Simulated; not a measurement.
**CdS: energy and pressure over a range of volumes**

One table from this session's results is given with a row withheld; the runs are named, their logs left out.

Program: an electronic-structure code. Level of theory: DFT r²SCAN, scalar-relativistic. These are calculated values, not measurements.

### The structure to begin with

Symmetry: Fm-3m, No. 225, cubic system. The conventional cell has a = 5.506 Å, b = 5.506 Å, c = 5.506 Å, α = 90.00°, β = 90.00°, γ = 90.00°. Around Cd (site symmetry m-3m) lie 6 S at 2.75 Å. Around S (site symmetry m-3m) lie 6 Cd at 2.75 Å.

Structure file:

```cif
data_structure
_symmetry_space_group_name_H-M 'P 1'
_symmetry_Int_Tables_number 1
_cell_length_a 3.8937
_cell_length_b 3.8937
_cell_length_c 3.8937
_cell_angle_alpha 60.000
_cell_angle_beta 60.000
_cell_angle_gamma 60.000
_cell_volume 41.74
loop_
_atom_site_label
_atom_site_type_symbol
_atom_site_fract_x
_atom_site_fract_y
_atom_site_fract_z
_atom_site_occupancy
Cd1 Cd 0.00000 0.00000 0.00000 1
S1 S 0.50000 0.50000 0.50000 1
```

The cell is one relaxed in the Materials Project, used as it stands.

Atoms are numbered in the order of the input: Cd1, S2.

Set-up of the first run:

input.yaml

```yaml
crystal:
  lattice:
    - [0.0, 2.6975176901, 2.6975176901]
    - [2.6975176901, 0.0, 2.6975176901]
    - [2.6975176901, 2.6975176901, 0.0]
  atoms:
    - { symbol: Cd, position: [0.0, 0.0, 0.0] }
    - { symbol: S, position: [0.5, 0.5, 0.5] }
kpoints:
  mp_grid: { grid: [9, 9, 9] }
scf:
  occupations: { method: fermi_dirac, width: 0.02 }
hamiltonian:
  xc: r2scan
  pseudopotentials: { kind: all_electron, lapw: { basis_error: 0.001 } }
output:
  forces: true
  stress: true
  eigenvalues: true
```

Steps of the session up to this table: Volume × 0.9405, LAPW; Volume × 0.9405, PAW; Volume × 0.9405, crystal datasets; Volume × 0.98, LAPW; Volume × 0.98, PAW; Volume × 1.02, LAPW; Volume × 1.02, PAW; Volume × 1.06, LAPW; Volume × 1.06, PAW; Volume × 1.06, crystal datasets.

One of the session's tables, all rows but one given; the rest of the session is left out.

```
          method  volume (Å³/atom)  gap on the k mesh (eV)
            LAPW            19.629                    0.92
            LAPW            20.453                    0.92
            LAPW            20.871                    0.91
            LAPW            21.288                    0.91
            LAPW            22.123                    0.89
             PAW            19.629                    0.91
             PAW            20.453                    0.91
             PAW            20.871                    0.91
             PAW            21.288                       ?
             PAW            22.123                    0.89
crystal datasets            19.629                    0.92
crystal datasets            20.871                    0.91
crystal datasets            22.123                    0.89
```

**Question.** Estimate the row for PAW, 21.288.

**Answer.** gap on the k mesh (eV): 0.90. In the column «gap on the k mesh (eV)» it lies between crystal datasets, 22.123 (0.89) and LAPW, 20.871 (0.91).

Limits of these values: Warnings in the runs' records: gradients without spin orbit, crystal datasets made.

Run times: 13 timed runs behind this (inputs of 2 atoms) took 5.5 to 20 s of wall time each (median 9.4 s), on one thread (processor not recorded). The program was a development build.
